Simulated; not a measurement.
Level of theory: DFT PBE, scalar-relativistic, plane waves, PAW. All cells share a 420 eV cutoff and Γ-centred k meshes spaced at most about 0.3 Å⁻¹ (2π included). No spin polarisation.

Temperature and zero-point effects are left out.

Two relaxed structures of MgZnO₂:

A.

Space group R3m:H (No. 160). a = 3.269 Å, b = 3.269 Å, c = 15.896 Å, α = 90.00°, β = 90.00°, γ = 120.00°
```tsv
atom	site	symmetry	x	y	z
Mg	3a	3m	0.3333	0.6667	0.1653
Zn	3a	3m	0.0000	0.0000	0.0009
O	3a	3m	0.0000	0.0000	0.1264
O	3a	3m	0.3333	0.6667	0.2908
```

B.

Space group P4/mmm (No. 123). a = 3.040 Å, b = 3.040 Å, c = 4.288 Å, α = 90.00°, β = 90.00°, γ = 90.00°
| atom | site | symmetry | x | y | z |
| --- | --- | --- | --- | --- | --- |
| Mg | 1d | 4/mmm | 0.5000 | 0.5000 | 0.5000 |
| Zn | 1a | 4/mmm | 0.0000 | 0.0000 | 0.0000 |
| O | 1b | 4/mmm | 0.0000 | 0.0000 | 0.5000 |
| O | 1c | 4/mmm | 0.5000 | 0.5000 | 0.0000 |

Question: Which form is favoured at zero pressure, and by what margin per atom?

Answer: A is lower, by 27 meV/atom. A has Mg and Zn ordered on zinc blende sites, space group R3m (No. 160), 12.3 Å³/atom and a gap of 1.64 eV on its mesh; B has Mg and Zn ordered on rock salt sites, space group P4/mmm (No. 123), 9.9 Å³/atom and a gap of 1.47 eV. Counting O atoms around Mg and Zn (those within 1.25 times the shortest such distance or 1.15 times the sum of covalent radii), A has Mg 4, Zn 4 and B has Mg 6, Zn 6. The lower one is the more open, so pressure narrows the difference. Both come from invented guesses. Shaken at random and relaxed again, A came back. The lowest form computed isn't among them: it has Mg and Zn ordered on wurtzite sites, space group P3m1 (No. 156), 12.3 Å³/atom, is reached from a Materials Project cell and lies 15 meV/atom below the best shown. Checks on A: no imaginary mode at Γ (other wave vectors untested).

Kohn–Sham gaps at this level usually fall short of measured ones. Cells without such a test can be saddle points. Some structure types and database cells were kept out of the candidates from the start, so a known form may be missing.
